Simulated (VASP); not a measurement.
Set up this calculation in VASP 6.6.1, as the native input.

```yaml
Task: relaxation of cell and atoms
Functional: PBE
Potentials_or_basis: VASP PAW PBE potentials, release 64 (Si, S)
Cutoff: 520 eV
k_mesh: 7 × 7 × 7
Occupations: gaussian, width 0.1 eV
Spin: no spin polarisation
Further_INCAR_settings: ALGO = Normal; EDIFF = 1e-07; IBRION = 2; POTIM = 0.3; EDIFFG = -0.005; NSW = 60; ISIF = 3
```

The structure of SiS2 lies in POSCAR:

```
SiS2                                    
1.0
   -3.1750846556      5.5843907043      2.7933809898
    3.1750846556     -5.5843907043      2.7933809898
    3.1750846556      5.5843907043     -2.7933809898
  Si              S             
     2     4
Direct
     0.7500000000000000    0.7500000000000000    1.0000000000000000
     0.2500000000000000    0.2500000000000000    1.0000000000000000
     0.1030124850247998    0.1819735017890096    0.2849859868138094
     0.8969875149752001    0.8180264982109902    0.7150140131861906
     0.6030124850247999    0.3180264982109904    0.9210389832357829
     0.3969875149752002    0.6819735017890097    0.0789610167642169
```

These files were run (other wordings do the same):

INCAR

```
SYSTEM = SiS2
ALGO     = Normal         ! electronic algorithm
EDIFF    = 1E-7           ! SCF threshold, eV
EDIFFG   = -0.005         ! ionic threshold
ENCUT    = 520            ! plane-wave cutoff, eV
GGA      = PE             ! functional
IBRION   = 2              ! ionic algorithm
ISIF     = 3              ! what is computed and relaxed
ISMEAR   = 0              ! smearing method
LASPH    = .True.         ! aspherical terms in the spheres
LCHARG   = .False.        ! write CHGCAR
LREAL    = .False.        ! projectors in reciprocal space
LWAVE    = .False.        ! write WAVECAR
NELM     = 120            ! most SCF steps
NSW      = 60             ! ionic steps
POTIM    = 0.3            ! step
PREC     = Accurate       ! precision mode
SIGMA    = 0.1            ! smearing width, eV
```

KPOINTS

```
k-points
0
Gamma
  7 7 7
  0 0 0
```

Potentials or basis: VASP PAW PBE potentials, release 64 (Si, S).

Command:

```console
$ cat potpaw_PBE.64/Si/POTCAR potpaw_PBE.64/S/POTCAR > POTCAR
$ mpirun -np 1 vasp_std > vasp.out
```

It gave:

```json
{
  "Relaxed volume": "32.37 Å³/atom",
  "Relaxed cell": "a = 6.948 Å, b = 6.948 Å, c = 6.948 Å, α = 126.24°, β = 74.47°, γ = 132.58°",
  "Space group after relaxing (to 0.05 Å)": "Ibam (No. 72)",
  "Energy gained by relaxing": "0.1 meV/atom",
  "Ionic steps": "17",
  "Pressure after relaxing": "0.0 GPa",
  "Largest force after relaxing": "0.005 eV/Å",
  "Band gap on the k mesh": "3.12 eV, indirect (least direct gap 3.43 eV)"
}
```

Caveat: an odd mesh through Γ misses points on the zone boundary, where band edges often lie.

It took 28 min on 1 thread of Intel(R) Xeon(R) 6975P-C (Granite Rapids), on a shared host, peak memory 0.55 GiB.
